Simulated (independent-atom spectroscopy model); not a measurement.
## Electron backscattering and penetration of CaSn

Material: CaSn, density 4.331 g/cm³ (from a DFT-relaxed cell). Simulated by single-scattering Monte Carlo in a thick homogeneous target (6000 tracks per energy, so values carry statistical noise): Dirac partial-wave elastic cross sections of free atoms and continuous slowing down by the Joy-Luo formula, without straggling or secondary electrons. Tracks are followed down to 3 % of the beam energy or 100 eV, whichever is larger.

Input settings:

```yaml
task: "sem"
elements: ["Ca", "Sn"]
counts: [1, 1]
density: 4.331   # g/cm^3
beam_energy: [3, 30, 50]   # keV
tilt: 0   # deg
```

Beam tilt 0° from the normal.

```
beam (keV)  backscatter coefficient  mean exit energy / beam energy  depth holding 99 % of tracks (nm)  median deposition depth (nm)  radius holding 90 % of exits (nm)
         3                     0.35                            0.71                                110                            34                                 54
        30                     0.37                            0.71                               4200                          1200                               2400
        50                     0.37                            0.72                               9500                          2900                               5400
```

Run: 2.3 s of CPU time on 1 thread of Intel(R) Xeon(R) Processor @ 2.60GHz (shared host), peak memory 0.87 GiB.
